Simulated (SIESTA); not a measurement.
The system is LaN.

```
La N
1.0
     4.45848    0.00000    0.00000
     0.00000    4.45848    0.00000
     0.00000    0.00000    3.75611
La N
2 2
Direct
  0.00000 0.50000 0.73851
  0.50000 0.00000 0.26149
  0.00000 0.00000 0.00000
  0.50000 0.50000 0.00000
```

The cell comes from a database or a generator and needn't be the stable form of this composition.

Base run:

```yaml
Program: SIESTA 5.4.2
Functional: PBEsol
Potentials_or_basis: PseudoDojo 0.4 standard (PBEsol files)
Basis: DZP (energy shift 0.003 Ry; two zetas on semicore shells)
Grid_cutoff: 800 Ry
Energy_shift: 0.003 Ry
k_mesh: 6 × 6 × 7
Occupations: fermi-dirac, width 0.05 eV
Spin: no spin polarisation
```

Its results: band gap on the k mesh 1.08 eV, indirect (least direct gap 1.30 eV); pressure 3.7 GPa; largest force 0.572 eV/Å.

Q: The run is repeated on the same cell with these changes: functional from PBEsol to LDA; potentials or basis from PseudoDojo 0.4 standard (PBEsol files) to PseudoDojo 0.4 standard (PBE and LDA files). What comes out?

A: Band gap on the k mesh 1.04 eV, indirect (least direct gap 1.26 eV); pressure 1.4 GPa; largest force 0.492 eV/Å.

Caveats: spin-orbit coupling is left out, which moves the levels of the heavy elements; the basis of atomic orbitals isn't converged, which shifts pressures, moduli and gaps; the potentials were made for another functional, which shifts forces and pressure (some runs).

A k mesh can miss the band edges.

Wall-clock times with 4 atoms in the input: LDA band structure, 2.5 min; PBEsol band structure, 2.6 min. They ran on one thread of Arm Neoverse V1. Launch command: `siesta < LaN.fdf > LaN.out 2>&1`. The times give a sense of scale, and aren't a controlled comparison. The hosts were shared, so the times are rough.
